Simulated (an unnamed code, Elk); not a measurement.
## Tc: levels along high-symmetry lines

```
CELL_PARAMETERS angstrom
0.00000 1.95000 1.95000
1.95000 0.00000 1.95000
1.95000 1.95000 0.00000
ATOMIC_POSITIONS crystal
Tc 0.00000 0.00000 0.00000
```

The cell comes from COD entry 1534910, which wasn't checked; take it as a given geometry.

Level of theory: DFT, PBE, all-electron APW+lo, Dirac cores, scalar-relativistic bands with second-variational spin-orbit coupling (Elk 11.2.3 with local patches).

Numerical set-up: a Γ-centred 13×13×13 k mesh, Fermi–Dirac smearing of 0.0544 eV, R·Kmax = 8 on the mean sphere radius, lmax = 10, no spin polarisation; the unnamed code's LAPW agrees with Elk's plain run of this crystal in finding no gap (where the two part, Elk's levels and gaps are left out); second-variational spin–orbit splittings of p shells run somewhat low.

Points in fractions of the reciprocal vectors of this cell: Γ (0, 0, 0), X (0.5, 0, 0.5), U (0.625, 0.25, 0.625), K (0.375, 0.375, 0.75), L (0.5, 0.5, 0.5), W (0.5, 0.25, 0.75). The path joins them by straight lines in the order Γ–X–U–K–Γ–L–W–X; legs that retrace an earlier one aren't tabulated. Energies are in eV from the Fermi level.

(1) List the levels at Γ between -8 and 6 eV.

(2) List the levels at X between -8 and 6 eV.

(3) List the levels at W between -8 and 6 eV.

(4) What is the band gap?

## Answers

(1) -7.35 (×2), -1.78 (×4), -1.61 (×2), 0.81 (×4).

(2) -5.69 (×2), -5.11 (×2), 2.66 (×2), 3.19 (×2), 3.38 (×2), 3.76 (×2).

(3) -4.22 (×2), -2.69 (×2), -2.67 (×2), 0.32 (×2), 3.28 (×2).

(4) none: bands cross the Fermi level, a metal.

Wall times: unnamed code, 24 s on one thread of Arm Neoverse V1. The times give a sense of scale. Some hosts were shared, so the times are rough. The unnamed code was a development build.
